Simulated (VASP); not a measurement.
TeO2:

```
Te O
1.0
     4.81561    0.00000    0.00000
     0.00000    4.81561    0.00000
     0.00000    0.00000    7.43916
Te O
4 8
Direct
  0.98269 0.98269 0.50000
  0.51731 0.48269 0.75000
  0.48269 0.51731 0.25000
  0.01731 0.01731 0.00000
  0.75093 0.85825 0.30628
  0.24907 0.14175 0.80628
  0.85825 0.75093 0.69372
  0.35825 0.74907 0.05628
  0.14175 0.24907 0.19372
  0.25093 0.64175 0.44372
  0.74907 0.35825 0.94372
  0.64175 0.25093 0.55628
```

The cell is a database's computed one.

Base run:

```yaml
Program: VASP 6.6.1
Functional: PBEsol
Potentials_or_basis: VASP PAW PBE potentials, release 64 (Te, O)
Cutoff: 520 eV
k_mesh: 4 × 4 × 4
Occupations: gaussian, width 0.02 eV
Spin: no spin polarisation
```

Its results: band gap on the k mesh 2.88 eV, indirect (least direct gap 2.93 eV).

The run is repeated on the same cell with these changes: functional from PBEsol to TB-mBJ. What comes out?

Band gap on the k mesh 3.70 eV, indirect (least direct gap 3.74 eV).

Caveats: spin-orbit coupling is left out, which moves the levels of the heavy elements.

Wall times with 12 atoms in the input: PBEsol band structure, 7.1 min; TB-mBJ band structure, 12 min. They ran on one MPI rank of Intel Xeon Platinum 8488C (Sapphire Rapids). Launch command: `mpirun -np 1 vasp_std > vasp.out`. The times give a sense of scale, and aren't a controlled comparison. The hosts were shared, so the times are rough.
